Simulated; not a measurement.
## A run on CoSn2 that went wrong

The input below was meant for crystalline CoSn2, with r2SCAN, plane waves and PAW.

```yaml
crystal:
  lattice:
    - [-3.1825, 3.1825, 2.7285]
    - [3.1825, -3.1825, 2.7285]
    - [3.1825, 3.1825, -2.7285]
  atoms:
    - { symbol: Co, position: [0.25, 0.25, 0.0], spin: 1.11 }
    - { symbol: Co, position: [0.75, 0.75, 0.0], spin: -1.12 }
    - { symbol: Sn, position: [0.658, 0.158, 0.816] }
    - { symbol: Sn, position: [0.158, 0.342, 0.5] }
    - { symbol: Sn, position: [0.342, 0.842, 0.184] }
    - { symbol: Sn, position: [0.842, 0.658, 0.5] }
basis:
  ecutwfc: 500
kpoints:
  mp_grid: { grid: [8, 8, 8] }
hamiltonian:
  xc: r2scan
scf:
  occupations: { method: gaussian, width: 0.1 }
output:
  forces: true
  stress: true
  eigenvalues: true
  populations: true
  force: true
magnetization:
  spin_polarized: true
```

Command:

```bash
dft run input.yaml --threads 1 --pin off --max-ram 2560MiB --backend cpu --events-out ev --progress --plain --runs-dir out
```

Output, shortened:

```text
Error: YAML parse error: error: line 26 column 3: unknown field `force`, expected one of write_density, write_potential, write_potential_components, volumetric_format, write_bands, fatbands, populations, hubbard, elf, band_densities, bader, dos, optics, efg, charged_corrections, wannier …
  --> <input>:26:3
   |
24 |   eigenvalues: true
25 |   populations: true
26 |   force: true
   |   ^ unknown field `force`, expected one of write_density, write_potential, write_potential_components, volumetric_format, write_bands, fatbands, populations, hubbard, elf, band_densities, bader, dos, optics, efg, charged_corrections, wannier, polarization, topological_invariants, transmission …
27 | magnetization:
28 |   spin_polarized: true
   |
```

Question: Why did this happen?

Answer: The fault is a key that the program doesn't know. The parser takes only the keys that it knows. The cure is the key removed, its setting being given under the right name.

Mended input, as a difference (which also takes the starting moments of the reference run):

```diff
 crystal:
   atoms:
-    - { symbol: Co, position: [0.25, 0.25, 0.0], spin: 1.11 }
-    - { symbol: Co, position: [0.75, 0.75, 0.0], spin: -1.12 }
+    - { symbol: Co, position: [0.25, 0.25, 0.0], spin: 1.22 }
+    - { symbol: Co, position: [0.75, 0.75, 0.0], spin: -1.39 }
 output:
-  force: true
```

Result of the mended run: site moments (μB) Co +1.01, Co -1.02, a pressure of -0.68 GPa.

The mended run took 5.2 min on 1 thread of Oxide Virtual Turin-like Processor (Zen 5), on a shared host, peak memory 1.1 GiB.